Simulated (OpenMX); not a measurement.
Wanted: the native input for an OpenMX 3.8.5 run.

```yaml
Task: single point
Functional: PBE
Potentials_or_basis: OpenMX 2013 PBE set, Cu6.0H-s3p2d2, O6.0-s2p2d1, grid cutoff 500 Ry
k_mesh: 7 × 7 × 5
Occupations: fermi-dirac, width 0.05 eV
Spin: no spin polarisation
Mixing_scheme: rmm-diisk
SCF_threshold: 1e-08 Ha
Solver: band
Max_SCF_cycles: 100
```

Crystal: CuO (Tenorite).

```
Cu O
1.0
     2.31020   -1.68817    0.00000
     2.31020    1.68817    0.00000
    -0.83854    0.00000    4.98951
Cu O
2 2
Direct
  0.50000 0.00000 0.50000
  0.00000 0.50000 0.00000
  0.41840 0.58160 0.75000
  0.58160 0.41840 0.25000
```

One way to write it, as run:

CuO.dat

```
System.CurrrentDirectory             ./
System.Name                          CuO
DATA.PATH                            ./DFT_DATA13
level.of.stdout                      1
level.of.fileout                     0
Species.Number                       2
<Definition.of.Atomic.Species
  Cu  Cu6.0H-s3p2d2          Cu_PBE13H
  O   O6.0-s2p2d1            O_PBE13
Definition.of.Atomic.Species>

Atoms.Number                         4
Atoms.SpeciesAndCoordinates.Unit     FRAC
<Atoms.SpeciesAndCoordinates
    1  Cu    0.5000000000    0.0000000000    0.5000000000   9.500  9.500
    2  Cu    0.0000000000    0.5000000000    0.0000000000   9.500  9.500
    3  O     0.4184000000    0.5816000000    0.7500000000   3.000  3.000
    4  O     0.5816000000    0.4184000000    0.2500000000   3.000  3.000
Atoms.SpeciesAndCoordinates>

Atoms.UnitVectors.Unit               Ang
<Atoms.UnitVectors
     2.3101994985   -1.6881714891    0.0000000000
     2.3101994985    1.6881714891    0.0000000000
    -0.8385391614    0.0000000000    4.9895114286
Atoms.UnitVectors>

scf.XcType                           GGA-PBE
scf.SpinPolarization                 off
scf.ElectronicTemperature            580.226
scf.energycutoff                     500.0
scf.maxIter                          100
scf.EigenvalueSolver                 band
scf.Kgrid                            7 7 5
scf.Mixing.Type                      rmm-diisk
scf.Init.Mixing.Weight               0.05
scf.Min.Mixing.Weight                0.001
scf.Max.Mixing.Weight                0.3
scf.Mixing.History                   25
scf.Mixing.StartPulay                8
scf.criterion                        1.0e-8
scf.stress.tensor                    on
MD.Type                              nomd
```

Potentials or basis: OpenMX 2013 PBE set, Cu6.0H-s3p2d2, O6.0-s2p2d1, grid cutoff 500 Ry.

Run with:

```sh
$ openmx CuO.dat -nt 1 > CuO.std
```

Results of the run:

```json
{"Pressure": "17.4 GPa", "Largest force": "0.025 eV/Å", "Band gap on the k mesh": "none (metal or under the smearing width)", "Mulliken charges": "Cu +0.38; O -0.38 e"}
```

Caveat: Mulliken charges move with the basis; the basis of atomic orbitals isn't converged, which shifts pressures, moduli and gaps; the run has no spin polarisation; semilocal functionals often make such compounds metallic where correlation or magnetic order opens a gap, which also shifts bond lengths.

It took 2.7 min on 1 thread of Arm Neoverse V1 (shared host), peak memory 0.94 GiB.
